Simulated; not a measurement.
AlIr under changes of volume

One of the cells (13.427 Å³/atom); the others are scaled copies at fixed shape and fractional positions:

```
Ir Al
1.0
     2.99455    0.00000    0.00000
     0.00000    2.99455    0.00000
     0.00000    0.00000    2.99455
Ir Al
1 1
Cartesian
  1.4973 1.4973 1.4973
  0.0000 0.0000 0.0000
```

The cell comes from a database or a generator and needn't be the stable form of this composition.

```yaml
Program: an electronic-structure code
Functional: r2SCAN
Potentials_or_basis: all-electron LAPW, scalar-relativistic
Cutoff: 247 eV (chosen from the basis error)
Basis_error_allowed: 0.001 eV/atom
k_mesh: 9 × 9 × 9
Occupations: fermi-dirac, width 0.05 eV
Spin: no spin polarisation
```

```csv
volume (Å³/atom),energy over the lowest point (meV/atom),pressure (GPa)
12.621,39.63,17.2
12.890,16.37,10.7
13.158,3.52,4.8
13.427,0.00,-0.4
13.695,?,?
13.964,17.13,-9.3
14.232,36.10,-13.1
```

Problem. What does the run at 13.695 Å³/atom give?

Solution. Energy over the lowest point 4.84 meV/atom; pressure -5.1 GPa.

Worked out: A Birch-Murnaghan fit of order 3 (a polynomial in V^(-2/3)) to the other rows has its minimum at 13.40 Å³/atom with B0 = V·E''(V) = 251 GPa and B' = 4.5. It gives 4.80 meV/atom at 13.695 Å³/atom, against the run's 4.84, and -dE/dV = -5.2 GPa, against -5.1.

Energies are extrapolated to zero smearing.

Time and hardware: 7 timed runs behind this (r2SCAN single point; inputs of 2 atoms) took 10 to 18 s of wall time each (median 12 s), on one thread of Intel Xeon at 2.7 GHz. Launch command: `dft run input.yaml --threads 1 --pin off --max-ram 3072MiB --backend cpu --events-out ev --progress --plain --runs-dir out`. The hosts were shared with other jobs. The program was a development build.
